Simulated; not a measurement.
Ti3Nb under changes of volume

One of the cells (17.565 Å³/atom); the others are scaled copies at fixed shape and fractional positions:

```
Nb Ti
1.0
    -1.97757    1.97757    4.49151
     1.97757   -1.97757    4.49151
     1.97757    1.97757   -4.49151
Nb Ti
1 3
Direct
  0.00000 0.00000 0.00000
  0.50000 0.50000 0.00000
  0.25000 0.75000 0.50000
  0.75000 0.25000 0.50000
```

The cell comes from a database or a generator and needn't be the stable form of this composition.

```yaml
Program: an electronic-structure code
Functional: LDA
Potentials_or_basis: built-in PAW
Cutoff: "420 eV (not typed: the program's choice for these potentials)"
k_mesh: 9 × 9 × 9
Occupations: fermi-dirac, width 0.05 eV
Spin: no spin polarisation
```

| volume (Å³/atom) | energy over the lowest point (meV/atom) | pressure (GPa) |
| --- | --- | --- |
| 16.511 | 0.00 | -1.9 |
| 16.863 | 7.24 | -4.6 |
| 17.214 | 20.07 | -7.0 |
| 17.565 | 37.99 | -9.2 |
| 17.917 | 60.54 | -11.2 |
| 18.268 | 87.27 | -13.0 |
| 18.619 | ? | ? |

Q: What does the run at 18.619 Å³/atom give?

A: Energy over the lowest point 117.80 meV/atom; pressure -14.6 GPa.

Worked out: A Birch-Murnaghan fit of order 3 (a polynomial in V^(-2/3)) to the other rows has its minimum at 16.28 Å³/atom, just outside them, with B0 = V·E''(V) = 139 GPa and B' = 3.5 at fixed shape and positions, which overstates the stiffness. It gives 117.77 meV/atom at 18.619 Å³/atom, against the run's 117.80, and -dE/dV = -14.7 GPa, against -14.6.

Energies are extrapolated to zero smearing.

Caveats: the PAW data sets come from PBE, with cores solved anew for the run's functional, which leaves a small shift of forces and pressure.

Timing: 7 timed runs behind this (LDA single point; inputs of 4 atoms) took 3.7 to 6.2 s of wall time each (median 4.2 s), on 2 threads of Arm Neoverse V2. Launch command: `dft run input.yaml --threads 2 --pin off --max-ram 5632MiB --backend cpu --events-out ev --progress --plain --runs-dir out`. The hosts were shared, so the times are rough. The program was a development build.
